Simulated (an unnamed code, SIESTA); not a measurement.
**ZrTiN2: 3 runs at one level of theory**

```
Zr Ti N
1.0
     3.15874    0.00000    0.00000
     0.00000    3.15874    0.00000
     0.00000    0.00000    4.45966
Zr Ti N
1 1 2
Direct
  0.00000 0.00000 0.00000
  0.50000 0.50000 0.50000
  0.50000 0.50000 0.00000
  0.00000 0.00000 0.50000
```

The cell comes from a database or a generator and needn't be the stable form of this composition.

Alike in all runs: task band structure; functional PBEsol; k mesh 8 × 8 × 6; occupations fermi-dirac, width 0.05 eV; no spin polarisation; no spin-orbit coupling. Pressure is positive in compression and, in plane waves, holds the error of the finite cutoff, which the unnamed code's Pulay term estimates and takes out.

```csv
program and potentials,plane-wave cutoff (eV),notes,pressure (GPa)
"unnamed code, all-electron LAPW, scalar-relativistic",-,-,-9.96
"SIESTA, files PseudoDojo sr-pbesol-0.4.1-standard, DZP (energy shift 0.003 Ry; two zetas on semicore shells)",-,atomic basis,-6.39
"unnamed code, PAW datasets made for the crystal",340,-,-9.96
```

The pressure spans -9.96 (unnamed code, PAW datasets made for the crystal) to -6.39 GPa (SIESTA, files PseudoDojo sr-pbesol-0.4.1-standard, DZP (energy shift 0.003 Ry; two zetas on semicore shells)), with all-electron results at -9.96. Rows in atomic bases carry the error of their basis and grid, which can be large.

Differences between rows come from potentials, basis sets and numerical settings, since the functional is the same but for its coding. Runs on potential files found faulty are left out.

Wall time of the runs with 4 atoms in the input: PBEsol band structure in the unnamed code (2 runs), 17 to 21 s each on 2 threads. They ran on Arm Neoverse V1 or Arm Neoverse V2. The hosts were shared, so the times are rough. The unnamed code was a development build.
